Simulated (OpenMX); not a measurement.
# NdSb (Fm-3m) in OpenMX: equation of state

How stiff is NdSb in PBE, and what volume does it want? The cell is scaled to several volumes.

Program: OpenMX 3.8.5. These are calculated values, not measurements. Logs are shortened: lines on timing, memory, paths and dates and some standing lists are left out, and cuts for length are marked.

### 1 The crystal as given

The structure is cubic, space group Fm-3m (No. 225). Conventional cell: a = 6.338 Å, b = 6.338 Å, c = 6.338 Å, α = 90.00°, β = 90.00°, γ = 90.00°. Around Nd (site symmetry m-3m) lie 6 Sb at 3.17 Å. Sb (site symmetry m-3m) is surrounded by 6 Nd at 3.17 Å.

### 2 Single point, PBE, collinear spin, ferromagnetic start, 31.19 Å³/atom (volume scaled by 0.98)

NdSb.dat

```
System.CurrrentDirectory             ./
System.Name                          NdSb
DATA.PATH                            ./DFT_DATA13
level.of.stdout                      1
level.of.fileout                     0
Species.Number                       2
<Definition.of.Atomic.Species
  Nd  Nd8.0-s3p2d2f1         Nd_PBE13
  Sb  Sb7.0-s3p2d2           Sb_PBE13
Definition.of.Atomic.Species>

Atoms.Number                         2
Atoms.SpeciesAndCoordinates.Unit     FRAC
<Atoms.SpeciesAndCoordinates
    1  Nd    0.0000000000    0.0000000000    0.0000000000   8.500  5.500
    2  Sb    0.5000000000    0.5000000000    0.5000000000   7.500  7.500
Atoms.SpeciesAndCoordinates>

Atoms.UnitVectors.Unit               Ang
<Atoms.UnitVectors
     0.0000000000    3.1477309028    3.1477309028
     3.1477309028    0.0000000000    3.1477309028
     3.1477309028    3.1477309028    0.0000000000
Atoms.UnitVectors>

scf.XcType                           GGA-PBE
scf.SpinPolarization                 on
scf.ElectronicTemperature            580.226
scf.maxIter                          160
scf.EigenvalueSolver                 band
scf.Kgrid                            7 7 7
scf.Mixing.Type                      rmm-diisk
scf.Init.Mixing.Weight               0.01
scf.Min.Mixing.Weight                0.001
scf.Max.Mixing.Weight                0.2
scf.Mixing.History                   40
scf.Mixing.StartPulay                15
scf.criterion                        1.0e-8
MD.Type                              nomd
scf.Ngrid                            49 49 49
scf.energycutoff                     500.0
```

Potentials or basis: OpenMX 2013 PBE set, Nd8.0-s3p2d2f1, Sb7.0-s3p2d2, fixed grid of 49 × 49 × 49 points.

Run with:

```
> openmx NdSb.dat -nt 1 > NdSb.std
```

NdSb.out:

```text
Required cutoff energy (Ryd) for 3D-grids = 502.2967
      Used cutoff energy (Ryd) for 3D-grids = 502.2967, 502.2967, 502.2967
  Num. of grids of a-, b-, and c-axes = 49, 49, 49

  Num.Grid1.    49
  Num.Grid2.    49
  Num.Grid3.    49

  Cell_Volume =    420.939127224748 (Bohr^3)
  GridVol     =      0.003577923546 (Bohr^3)
  Cell vectors (bohr) of the grid cell (gtv)
    gtv_a =  0.000000000000,  0.121394875348,  0.121394875348
    gtv_b =  0.121394875348,  0.000000000000,  0.121394875348
    gtv_c =  0.121394875348,  0.121394875348,  0.000000000000
    |gtv_a| =  0.171678279120
    |gtv_b| =  0.171678279120
    |gtv_c| =  0.171678279120

***********************************************************

***********************************************************
                  SCF history at MD= 1
***********************************************************

   SCF=   1  NormRD=  1.000000000000  Uele= -22.541424819948
   SCF=   2  NormRD= 11.066616727636  Uele= -22.585102537100
   SCF=   3  NormRD= 10.979730928141  Uele= -22.589070634776
   SCF=   4  NormRD=  5.999815890317  Uele= -22.898483389713
   SCF=   5  NormRD=  5.742677486780  Uele= -23.120120365211
   SCF=   6  NormRD=  6.776800652986  Uele= -23.351699399131
   SCF=   7  NormRD=  5.102517021953  Uele= -23.304345307999
   SCF=   8  NormRD=  4.463196017064  Uele= -23.335154974617
   SCF=   9  NormRD=  3.825084565224  Uele= -23.340439771196
   SCF=  10  NormRD=  3.725182415771  Uele= -23.352228473660
[... 12 lines left out ...]
   SCF=  23  NormRD=  0.025860694841  Uele= -23.324209106590
   SCF=  24  NormRD=  0.009244635716  Uele= -23.324738018853
   SCF=  25  NormRD=  0.006443604107  Uele= -23.325166895441
   SCF=  26  NormRD=  0.006179765929  Uele= -23.325167296714
   SCF=  27  NormRD=  0.002101151801  Uele= -23.325055332903
   SCF=  28  NormRD=  0.000823118730  Uele= -23.325046267431
   SCF=  29  NormRD=  0.000109704699  Uele= -23.325042672705
   SCF=  30  NormRD=  0.000055408988  Uele= -23.325042506215
   SCF=  31  NormRD=  0.000017731321  Uele= -23.325042544299
   SCF=  32  NormRD=  0.000009280393  Uele= -23.325042537914

***********************************************************
        Total energy (Hartree) at MD = 1
***********************************************************

  Uele.        -23.325042537914

  Ukin.         95.471688054650
  UH0.       -1440.513373665324
  UH1.           0.047477135294
[... 148 lines left out ...]
  s           1    0.257213158  0.242621437   0.499834595   0.014591721
   sum over m      0.257213158  0.242621437   0.499834595   0.014591721
  s           2   -0.019320194 -0.015185305  -0.034505500  -0.004134889
   sum over m     -0.019320194 -0.015185305  -0.034505500  -0.004134889
   sum over m+mul  1.200445796  1.206777877   2.407223673  -0.006332082
  px          0    0.955246115  0.976127446   1.931373562  -0.020881331
  py          0    0.955246129  0.976127451   1.931373580  -0.020881322
  pz          0    0.955246153  0.976127468   1.931373621  -0.020881315
   sum over m      2.865738397  2.928382365   5.794120762  -0.062643968
  px          1    0.108224661  0.096423463   0.204648123   0.011801198
  py          1    0.108224346  0.096423228   0.204647574   0.011801117
  pz          1    0.108224304  0.096423200   0.204647504   0.011801104
   sum over m      0.324673311  0.289269891   0.613943201   0.035403420
   sum over m+mul  3.190411708  3.217652256   6.408063964  -0.027240548
  d3z^2-r^2   0    0.181663215  0.172329984   0.353993199   0.009333232
  dx^2-y^2    0    0.181663429  0.172330131   0.353993559   0.009333298
  dxy         0    0.078160786  0.073072165   0.151232951   0.005088620
  dxz         0    0.078160810  0.073072188   0.151232997   0.005088622
  dyz         0    0.078160976  0.073072305   0.151233281   0.005088671
   sum over m      0.597809215  0.563876772   1.161685987   0.033932443
  d3z^2-r^2   1    0.009796261  0.018361006   0.028157268  -0.008564745
  dx^2-y^2    1    0.009796728  0.018361470   0.028158198  -0.008564741
  dxy         1    0.034355857  0.045630888   0.079986745  -0.011275031
  dxz         1    0.034355846  0.045630872   0.079986719  -0.011275026
  dyz         1    0.034355822  0.045630855   0.079986678  -0.011275033
   sum over m      0.122660516  0.173615091   0.296275607  -0.050954576
   sum over m+mul  0.720469731  0.737491863   1.457961594  -0.017022133
  f5z^2-3r^2  0    0.145600478  0.019161339   0.164761817   0.126439139
  f5xz^2-xr^2 0    0.676498263  0.011503119   0.688001382   0.664995144
  f5yz^2-yr^2 0    0.676498689  0.011503169   0.688001858   0.664995520
  fzx^2-zy^2  0    0.995035972  0.006908264   1.001944236   0.988127707
  fxyz        0    0.004129351  0.001206446   0.005335797   0.002922906
  fx^3-3*xy^2 0    0.464138350  0.014566371   0.478704720   0.449571979
  f3yx^2-y^3  0    0.464140078  0.014566333   0.478706411   0.449573744
   sum over m      3.426041180  0.079415041   3.505456221   3.346626139
   sum over m+mul  3.426041180  0.079415041   3.505456221   3.346626139

    2   Sb          Up spin      Down spin     Sum           Diff
            multiple
  s           0    0.904421970  0.917840078   1.822262048  -0.013418108
   sum over m      0.904421970  0.917840078   1.822262048  -0.013418108
  s           1    0.016471768  0.012293589   0.028765357   0.004178180
   sum over m      0.016471768  0.012293589   0.028765357   0.004178180
  s           2   -0.000430795  0.000578465   0.000147670  -0.001009260
   sum over m     -0.000430795  0.000578465   0.000147670  -0.001009260
   sum over m+mul  0.920462943  0.930712132   1.851175075  -0.010249188
  px          0    0.491659677  0.539414321   1.031073998  -0.047754643
  py          0    0.491659403  0.539414093   1.031073496  -0.047754690
  pz          0    0.491659521  0.539414489   1.031074010  -0.047754968
   sum over m      1.474978602  1.618242903   3.093221504  -0.143264301
  px          1    0.003377029 -0.000367745   0.003009284   0.003744774
  py          1    0.003377055 -0.000367704   0.003009351   0.003744758
  pz          1    0.003377057 -0.000367688   0.003009369   0.003744745
   sum over m      0.010131140 -0.001103137   0.009028004   0.011234277
   sum over m+mul  1.485109742  1.617139766   3.102249508  -0.132030024
  d3z^2-r^2   0    1.000104771  1.000317719   2.000422490  -0.000212948
  dx^2-y^2    0    1.000104770  1.000317717   2.000422487  -0.000212948
  dxy         0    1.000241817  1.000376459   2.000618277  -0.000134642
  dxz         0    1.000241817  1.000376459   2.000618277  -0.000134642
  dyz         0    1.000241819  1.000376461   2.000618280  -0.000134643
   sum over m      5.000934994  5.001764816  10.002699811  -0.000829822
  d3z^2-r^2   1    0.035178638  0.027688901   0.062867539   0.007489736
  dx^2-y^2    1    0.035178692  0.027688938   0.062867629   0.007489754
  dxy         1    0.025731545  0.020746667   0.046478211   0.004984878
  dxz         1    0.025731560  0.020746699   0.046478259   0.004984861
  dyz         1    0.025731715  0.020746802   0.046478516   0.004984913
   sum over m      0.147552149  0.117618006   0.265170155   0.029934142
   sum over m+mul  5.148487143  5.119382823  10.267869966   0.029104320

***********************************************************
       xyz-coordinates (Ang) and forces (Hartree/Bohr)
***********************************************************

<coordinates.forces
  2
    1    Nd     0.00000   0.00000   0.00000   0.000000000062  0.000000000011  0.000000000012
    2    Sb     3.14773   3.14773   3.14773  -0.000000000057 -0.000000000000 -0.000000000000
coordinates.forces>

***********************************************************
       Fractional coordinates of the final structure
***********************************************************

     1     Nd     0.00000000000000   0.00000000000000   0.00000000000000
     2     Sb     0.50000000000000   0.50000000000000   0.50000000000000
```

NdSb.std:

```text
*******************************************************
 Welcome to OpenMX   Ver. 3.8.5
 Copyright (C), 2002-2014, T. Ozaki
 OpenMX comes with ABSOLUTELY NO WARRANTY.
 This is free software, and you are welcome to
 redistribute it under the constitution of the GNU-GPL.
*******************************************************
[... 203 lines left out ...]
  Uzs   =       0.000000000000
  Uzo   =       0.000000000000
  Uef   =       0.000000000000
  UvdW  =       0.000000000000
  Utot  =    -163.184491812964

*******************************************************
             MD or geometry opt. at MD = 1
*******************************************************

outputting data on grids to files...

The calculation was normally finished.
```

Run time: 4.3 min. Hardware: 1 thread of Arm Neoverse V2, shared host; peak memory 1.4 GiB.

Results:

| Quantity | Value |
| --- | --- |
| Free energy | -4440.4996 eV |
| Band gap on the k mesh | none (metal or under the smearing width) |
| Net moment | 3.18 μB per cell |
| Site moments | Nd +3.30; Sb -0.11 μB |
| Mulliken charges | Nd +0.22; Sb -0.22 e |

Caveat: the basis has few d functions beyond the semicore shells, which can make volumes several per cent too large; Mulliken charges move with the basis; the magnetic or orbital state may not be the lowest; spin-orbit coupling is left out, which moves the levels of the heavy elements; the basis of atomic orbitals isn't converged, which shifts pressures, moduli and gaps; without U or exact exchange the f levels are misplaced, which can close gaps and shift moments and volumes.

(Continued in part 2 of 2.)
